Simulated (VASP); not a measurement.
P2W: band structure with PBE

P2W:

```
P W
1.0
     1.57616   -5.56771    0.00000
     1.57616    5.56771    0.00000
     0.00000    0.00000    4.95605
P W
4 2
Direct
  0.57014 0.42986 0.11716
  0.42986 0.57014 0.61716
  0.70292 0.29708 0.79951
  0.29708 0.70292 0.29951
  0.90691 0.09309 0.00033
  0.09309 0.90691 0.50033
```

| Item | Value |
| --- | --- |
| Program | VASP 6.6.1 |
| Task | band structure |
| Functional | PBE |
| Potentials or basis | VASP PAW PBE potentials, release 64 (P, W_sv) |
| Cutoff | 520 eV |
| k mesh | 12 × 12 × 8 |
| Occupations | methfessel-paxton, width 0.1 eV |
| Spin | no spin polarisation |
| Further INCAR settings | ALGO = Normal; EDIFF = 1e-06; NBANDS = 33 |

The pressure is 5.5 GPa and the largest force is 0.138 eV/Å. The band gap along the path is none (metal or under the smearing width).

Forces in eV/Å, atoms in the order of the input:
```
P    0.000 -0.102 -0.094
P    0.000  0.102 -0.094
P    0.000  0.049  0.074
P    0.000 -0.049  0.074
W    0.000  0.021  0.019
W    0.000 -0.021  0.019
```

Stress tensor (GPa, compression positive):
```
5.93 0.00 0.00
0.00 5.30 0.00
0.00 0.00 5.32
```

Levels at the corners of the path, in eV from the Fermi level:
| point | band 21 | band 22 | band 23 | band 24 | band 25 | band 26 | band 27 | band 28 |
| --- | --- | --- | --- | --- | --- | --- | --- | --- |
| Γ | -2.18 | -1.57 | -1.26 | -0.93 | 0.29 | 1.31 | 1.34 | 1.98 |
| X | -3.24 | -2.43 | -1.97 | 0.08 | 1.40 | 2.03 | 2.70 | 2.76 |
| X | -3.24 | -2.43 | -1.97 | 0.08 | 1.40 | 2.03 | 2.70 | 2.76 |
| S | -3.04 | -2.82 | -1.67 | 0.19 | 1.07 | 2.33 | 2.79 | 2.86 |
| S | -3.04 | -2.82 | -1.67 | 0.19 | 1.07 | 2.33 | 2.79 | 2.86 |
| R | -3.39 | -3.39 | -1.07 | -1.07 | 1.28 | 1.28 | 2.69 | 2.69 |
| R | -3.39 | -3.39 | -1.07 | -1.07 | 1.28 | 1.28 | 2.69 | 2.69 |
| A | -3.26 | -3.26 | -1.27 | -1.27 | 1.83 | 1.83 | 2.67 | 2.67 |
| A | -3.26 | -3.26 | -1.27 | -1.27 | 1.83 | 1.83 | 2.67 | 2.67 |
| Z | -1.18 | -1.18 | -0.21 | -0.21 | 0.96 | 0.96 | 1.93 | 1.93 |
| Z | -1.18 | -1.18 | -0.21 | -0.21 | 0.96 | 0.96 | 1.93 | 1.93 |
| Γ | -2.18 | -1.57 | -1.26 | -0.93 | 0.29 | 1.31 | 1.34 | 1.98 |
| Γ | -2.18 | -1.57 | -1.26 | -0.93 | 0.29 | 1.31 | 1.34 | 1.98 |
| Y | -1.74 | -1.48 | -1.21 | -0.78 | -0.15 | 0.50 | 1.03 | 2.23 |
| Y | -1.74 | -1.48 | -1.21 | -0.78 | -0.15 | 0.50 | 1.03 | 2.23 |
| X1 | -3.24 | -2.43 | -1.97 | 0.08 | 1.40 | 2.03 | 2.70 | 2.76 |
| X1 | -3.24 | -2.43 | -1.97 | 0.08 | 1.40 | 2.03 | 2.70 | 2.76 |
| A1 | -3.26 | -3.26 | -1.27 | -1.27 | 1.83 | 1.83 | 2.67 | 2.67 |
| A1 | -3.26 | -3.26 | -1.27 | -1.27 | 1.83 | 1.83 | 2.67 | 2.67 |
| T | -1.81 | -1.81 | -1.18 | -1.18 | 1.00 | 1.00 | 2.77 | 2.77 |
| T | -1.81 | -1.81 | -1.18 | -1.18 | 1.00 | 1.00 | 2.77 | 2.77 |
| Y | -1.74 | -1.48 | -1.21 | -0.78 | -0.15 | 0.50 | 1.03 | 2.23 |
| Z | -1.18 | -1.18 | -0.21 | -0.21 | 0.96 | 0.96 | 1.93 | 1.93 |
| T | -1.81 | -1.81 | -1.18 | -1.18 | 1.00 | 1.00 | 2.77 | 2.77 |

It took 4.4 min on 4 MPI ranks on Intel(R) Xeon(R) 6975P-C (Granite Rapids), on a shared host, peak memory 0.88 GiB a rank.

Caveat: spin-orbit coupling is left out, which moves the levels of the heavy elements.
